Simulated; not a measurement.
Runs of the program on SiOs. Symmetry: Pm-3m, No. 221, cubic system. The conventional cell has a = 2.938 Å, b = 2.938 Å, c = 2.938 Å, α = 90.00°, β = 90.00°, γ = 90.00°. Around Os (site symmetry m-3m) lie 8 Si at 2.54 Å. Around Si (site symmetry m-3m) lie 8 Os at 2.54 Å. The cell comes from a database or a generator and needn't be the stable form of this composition.

```csv
task,level,potentials or basis,spin,U,cell,k mesh,cutoff (eV),smearing,start of the occupations,double counting,hubbard projectors,scf mixing algorithm,scf mixing beta,basis error allowed,other keys,mesh quality,gap on the mesh (eV),pressure (GPa)
single point,PBEsol+D4+U,"all-electron LAPW, relativistic spinors","SOC, no magnetisation",Os d U = 8 eV,as given,7 × 7 × 7,400,fermi-dirac 0.15 eV,auto,fll,ortho-atomic,-,-,0.002 eV/atom,basis.ecutwfc = 400,coarse,none,-9.4
relaxation of cell and atoms,r2SCAN+rVV10,all-electron PAW datasets made for the crystal,off,-,relaxed,9 × 9 × 9,-,fermi-dirac 0.05 eV,-,-,-,-,-,-,-,not flagged,-,0.0
band structure,rPW86-PBE+rVV10,all-electron PAW datasets made for the crystal,off,-,volume scaled by 1.04,9 × 9 × 9,300,cold 0.025 eV,-,-,-,-,-,-,-,not flagged,-,0.3
single point,PBE,"all-electron LAPW, scalar-relativistic",off,-,as given,4 × 4 × 4,219,fermi-dirac 0.03 eV,-,-,-,-,-,0.003 eV/atom,-,coarse,none,(a)
band structure,LDA+U,"all-electron LAPW, scalar-relativistic",off,Os d U = 1 eV,as given,9 × 9 × 9,276,fermi-dirac 0.01 eV,auto,fll,ortho-atomic,msr1,0.1,0.0005 eV/atom,scf.mixing.algorithm = msr1; scf.mixing.beta = 0.1,not flagged,-,-6.7
```

Task: Fill in the values left out.

Result: (a) 8.8.

Caveats: some runs use coarse meshes; U is the effective U less J, on atomic orbitals that reach past the spheres (some runs); U without spin polarisation on a metal has little footing (some runs); pairwise dispersion overbinds metals, which lowers pressure and volume (some runs); the U is typed as a test and isn't derived for this compound (some runs); spin-orbit coupling is left out, which moves the levels of the heavy elements (some runs); the k mesh is thin for a metal, which can move the energy by tens of meV per atom (some runs).

A k mesh can miss the band edges, and rows without SOC leave out spin-orbit coupling on Os.

A gap of «none» marks a metal or a gap under the smearing width.

The runs don't all hold the same shells in valence.

Timing: 5 timed runs behind this (inputs of 2 atoms) needed 3.5 to 98 s of wall time each (median 14 s), on one thread of Intel Xeon Platinum 8488C (Sapphire Rapids). Of these: PBE single point, 3.5 s; LDA+U band structure, 14 s; PBEsol+D4+U single point with spin-orbit coupling, 98 s. Launch command: `dft run input.yaml --threads 1 --pin off --max-ram 2560MiB --backend cpu --events-out ev --progress --plain --runs-dir out`. Each time covers all that its run computed. The hosts were shared, so the times are rough. The program was a development build.
